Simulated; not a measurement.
Crystal: Cu3SbS4.

```
Sb Cu S
1.0
    -2.69555    2.69555    5.38165
     2.69555   -2.69555    5.38165
     2.69555    2.69555   -5.38165
Sb Cu S
1 3 4
Direct
  0.00000 0.00000 0.00000
  0.50000 0.50000 0.00000
  0.75000 0.25000 0.50000
  0.25000 0.75000 0.50000
  0.87469 0.38315 0.00000
  0.12531 0.12531 0.50846
  0.38315 0.87469 0.00000
  0.61685 0.61685 0.49154
```

- Program: an electronic-structure code
- Task: relaxation of cell and atoms
- Functional: RPBE
- Potentials or basis: built-in PAW
- Cutoff: 420 eV (not typed: the program's choice for these potentials)
- k mesh: 5 × 5 × 5
- Occupations: fermi-dirac, width 0.05 eV
- Spin: no spin polarisation

At the start: volume 19.55 Å³/atom.

Q: Where does the relaxation end?

A: It ends after 6 steps and the volume is 20.79 Å³/atom (+6.3 %); space group I-42m (No. 121, to 0.05 Å).

Step by step:
| step | energy change (eV) | largest force (eV/Å) | volume (Å³) |
| --- | --- | --- | --- |
| 1 | 0.0000 | 0.7527 | 156.41 |
| 2 | -0.2078 | 0.2238 | 162.82 |
| 3 | -0.2351 | 0.0844 | 165.71 |
| 4 | -0.2376 | 0.0294 | 166.21 |
| 5 | -0.2379 | 0.0051 | 166.31 |
| 6 | -0.2405 | 0.0053 | 166.31 |

Final structure:
```
Sb Cu S
1.0
    -2.75169    2.75169    5.49111
     2.75169   -2.75169    5.49111
     2.75169    2.75169   -5.49111
Sb Cu S
1 3 4
Direct
  0.00000 0.00000 0.00000
  0.50000 0.50000 0.00000
  0.75000 0.25000 0.50000
  0.25000 0.75000 0.50000
  0.86827 0.39645 0.00000
  0.13173 0.13173 0.52819
  0.39645 0.86827 0.00000
  0.60355 0.60355 0.47181
```

Caveat: the plane-wave basis is chosen anew once the cell has moved, so the energies of steps on either side of that aren't comparable; the run has no spin polarisation; the PAW data sets come from PBE, with cores solved anew for the run's functional, which leaves a small shift of forces and pressure.

Time and hardware: the RPBE cell relaxation behind this (8 atoms in its input) took 38 s of wall time on 4 threads of Arm Neoverse V1, with a peak memory of 0.62 GiB. Command: `dft run input.yaml --threads 4 --pin off --max-ram 11264MiB --backend cpu --events-out ev --progress --plain --runs-dir out`. The host was shared, so the time is rough. The program was a development build.
